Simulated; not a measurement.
Write the native input for the program that does the following.

```
Task                                : band structure
Functional                          : r2SCAN
Potentials or basis                 : built-in PAW
Cutoff                              : 500 eV (not typed: the program's choice for these potentials)
k mesh                              : 9 × 9 × 9
Occupations                         : fermi-dirac, width 0.05 eV
Spin                                : no spin polarisation
Path                                : [["G", "X", "Y", "S", "G", "Z", "S1", "N", "P", "Y1", "Z"], ["X", "P"]]
Points for each segment of the path : 14
```

Crystal: BaAs2Rh2.

```
Ba Rh As
1.0
    -2.03061    2.03061    6.53015
     2.03061   -2.03061    6.53015
     2.03061    2.03061   -6.53015
Ba Rh As
1 2 2
Cartesian
  0.0000 0.0000 0.0000
  2.0306 0.0000 3.2651
  0.0000 2.0306 3.2651
  0.0000 0.0000 8.4270
  0.0000 0.0000 4.6333
```

The cell is a database's computed one.

The input as run:

input.yaml

```yaml
crystal:
  lattice:
    - [-2.0306114045, 2.0306114045, 6.530150366]
    - [2.0306114045, -2.0306114045, 6.530150366]
    - [2.0306114045, 2.0306114045, -6.530150366]
  atoms:
    - { symbol: Ba, position: [0.0, 0.0, 0.0] }
    - { symbol: Rh, position: [0.25, 0.75, 0.5] }
    - { symbol: Rh, position: [0.75, 0.25, 0.5] }
    - { symbol: As, position: [0.64524083, 0.64524083, 0.0] }
    - { symbol: As, position: [0.35475917, 0.35475917, 0.0] }
hamiltonian:
  xc: r2scan
  pseudopotentials: { kind: paw }
kpoints:
  mp_grid: { grid: [9, 9, 9] }
  band_path:
    path:
      - [[0.0, 0.0, 0.0], [0.0, 0.0, 0.5], [-0.048347863, 0.048347863, 0.5], [-0.2741739315, 0.2741739315, 0.2741739315], [0.0, 0.0, 0.0], [0.5, 0.5, -0.5], [0.2741739315, 0.7258260685, -0.2741739315], [0.0, 0.5, 0.0], [0.25, 0.25, 0.25], [0.5, 0.5, -0.048347863], [0.5, 0.5, -0.5]]
      - [[0.0, 0.0, 0.5], [0.25, 0.25, 0.25]]
    npoints: 14
scf:
  occupations: { method: fermi_dirac, width: 0.05 }
  n_extra_bands: 12
output:
  forces: true
  stress: true
  eigenvalues: true
  fatbands: false
  write_density: true
  write_potential: true
  elf: true
  volumetric_format: npy
```

Potentials or basis: built-in PAW.

Run with:

```console
$ dft run input.yaml --threads 2 --pin off --max-ram 5632MiB --backend cpu --events-out ev --progress --plain --runs-dir out
```

Results of the run:

```
Pressure               : -0.6 GPa
Largest force          : 0.012 eV/Å
Band gap on the k mesh : none (metal or under the smearing width)
```

Caveat: spin-orbit coupling is left out, which moves the levels of the heavy elements; the PAW data sets come from PBE, with cores solved anew for the run's functional, which leaves a small shift of forces and pressure.

Wall time 45 s on 2 threads of Arm Neoverse V2, on a shared host, peak memory 1.1 GiB.
